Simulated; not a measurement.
Crystal: CuPd (Skaergaardite).

```xyz
2
Lattice="2.9880 0.0000 0.0000 0.0000 2.9880 0.0000 0.0000 0.0000 2.9880" Properties=species:S:1:pos:R:3 pbc="T T T"
Pd    1.4940    1.4940    1.4940
Cu    0.0000    0.0000    0.0000
```

```yaml
Program: an electronic-structure code
Task: relaxation of cell and atoms
Functional: BLYP
Potentials_or_basis: built-in PAW
Cutoff: "420 eV (not typed: the program's choice for these potentials)"
k_mesh: 9 × 9 × 9
Occupations: fermi-dirac, width 0.05 eV
Spin: no spin polarisation
```

At the start: volume 13.34 Å³/atom.

**Question.** How do energy, volume and symmetry change on relaxing?

**Answer.** It ends after 5 steps and the volume is 14.58 Å³/atom (+9.3 %); space group Pm-3m (No. 221, to 0.05 Å).

Step by step:
| step | energy change (eV) | largest force (eV/Å) | volume (Å³) |
| --- | --- | --- | --- |
| 1 | 0.0000 | 0.0000 | 26.68 |
| 2 | -0.0974 | 0.0000 | 28.92 |
| 3 | -0.0981 | 0.0000 | 29.12 |
| 4 | -0.0981 | 0.0000 | 29.16 |
| 5 | -0.0992 | 0.0000 | 29.16 |

Final structure:
```yaml
crystal:
  lattice:
    - [3.07793, 0.00000, 0.00000]
    - [0.00000, 3.07793, 0.00000]
    - [0.00000, 0.00000, 3.07793]
  atoms:
    - { symbol: Pd, position: [0.50000, 0.50000, 0.50000] }
    - { symbol: Cu, position: [0.00000, 0.00000, 0.00000] }
```

Caveat: the plane-wave basis is chosen anew once the cell has moved, so the energies of steps on either side of that aren't comparable; the PAW data sets come from PBE, with cores solved anew for the run's functional, which leaves a small shift of forces and pressure.

Run time: the BLYP cell relaxation behind this (2 atoms in its input) took 4.4 s of wall time on 2 threads of Intel Xeon Platinum 8259CL (Skylake/Cascade Lake), with a peak memory of 0.4 GiB. The command was `dft run input.yaml --threads 2 --pin off --max-ram 5632MiB --backend cpu --events-out ev --progress --plain --runs-dir out`. The host was shared, so the time is rough. The program was a development build.
